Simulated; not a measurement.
Before relaxation, 1 SiMe3Cl a cell, upright, over a bridge Se-Se site (InSe, R3m (No. 160), (0 0 1) face):

```xyz
30
Lattice="8.0728 0.0000 0.0000 -4.0364 6.9912 0.0000 0.0000 0.0000 27.8818" Properties=species:S:1:pos:R:3 pbc="T T T"
Se    2.0182    3.4956    8.0000
Se    4.0364    0.0000    8.0000
Se   -2.0182    3.4956    8.0000
Se    0.0000    0.0000    8.0000
In    2.0182    1.1652    9.2827
In    0.0000    4.6608    9.2827
In    6.0546    1.1652    9.2827
In    4.0364    4.6608    9.2827
In    2.0182    1.1652   12.0795
In    0.0000    4.6608   12.0795
In    6.0546    1.1652   12.0795
In    4.0364    4.6608   12.0795
Se    2.0182    3.4956   13.3697
Se    4.0364    0.0000   13.3697
Se   -2.0182    3.4956   13.3697
Se    0.0000    0.0000   13.3697
C     3.9336    1.2570   19.1301
Si    3.6300    0.6551   17.3896
C     5.1669   -0.1853   16.7446
C     3.2077    2.1061   16.2940
Cl    2.0390   -0.7054   17.3896
H     4.7768    1.9779   19.1298
H     3.0200    1.7563   19.5130
H     4.1846    0.3944   19.7809
H     4.9860   -0.5429   15.7103
H     6.0098    0.5359   16.7448
H     5.4175   -1.0475   17.3960
H     4.0510    2.8268   16.2942
H     2.2943    2.6051   16.6776
H     3.0273    1.7478   15.2597
```

Level of theory: DFT PBE+D3(BJ), scalar-relativistic, plane waves, PAW. Settings: cutoff 420 eV, Γ-centred mesh 2×2×1 on the computed 30-atom cell, Gaussian smearing of 0.05 eV; no spin polarisation. A dipole correction removes the field between periodic images along c.

Atoms 1, 2, 3, 4, 5, 6, 7, 8 (counted from 1) are held. The cell is fixed. Force threshold 0.04 eV/Å.

```csv
step,E − E_final (eV),largest force (eV/Å)
1,0.192,0.482
2,0.123,0.273
3,0.080,0.078
4,0.064,0.041
5,0.057,0.043
6,0.047,0.053
7,0.036,0.091
8,0.026,0.123
9,0.019,0.173
10,0.015,0.194
11,0.009,0.128
12,0.007,0.069
13,0.006,0.025
14,0.005,0.022
15,0.004,0.042
16,0.003,0.031
17,0.002,0.067
18,0.001,0.049
19,0.000,0.035
```

(1) What is the final structure?

The end is the local minimum or symmetric point that this start leads to.

Answers

(1)
```xyz
30
Lattice="8.0728 0.0000 0.0000 -4.0364 6.9912 0.0000 0.0000 0.0000 27.8818" Properties=species:S:1:pos:R:3 pbc="T T T"
Se    2.0182    3.4956    8.0000
Se    4.0364    0.0000    8.0000
Se   -2.0182    3.4956    8.0000
Se    0.0000    0.0000    8.0000
In    2.0182    1.1652    9.2827
In    0.0000    4.6608    9.2827
In    6.0546    1.1652    9.2827
In    4.0364    4.6608    9.2827
In    1.9994    1.1728   12.0787
In   -0.0027    4.6447   12.0754
In    6.0640    1.1721   12.0705
In    4.0353    4.6637   12.0863
Se    2.0155    3.4976   13.3833
Se    4.0351    0.0000   13.3215
Se   -2.0189    3.4944   13.3796
Se   -0.0066    0.0029   13.3836
C     3.9547    0.2908   19.2210
Si    4.0945    0.2575   17.3529
C     5.5886   -0.7261   16.8039
C     4.0725    1.9924   16.6502
Cl    2.3781   -0.7417   16.6498
H     4.8240    0.8043   19.6569
H     3.0485    0.8244   19.5362
H     3.9158   -0.7261   19.6329
H     5.6442   -0.7864   15.7097
H     6.5151   -0.2547   17.1629
H     5.5510   -1.7500   17.1986
H     4.9361    2.5679   17.0144
H     3.1574    2.5242   16.9429
H     4.1181    1.9759   15.5540
```

Cost: 1 run of about 33 core-minutes, on Arm Neoverse V1 (shared hosts).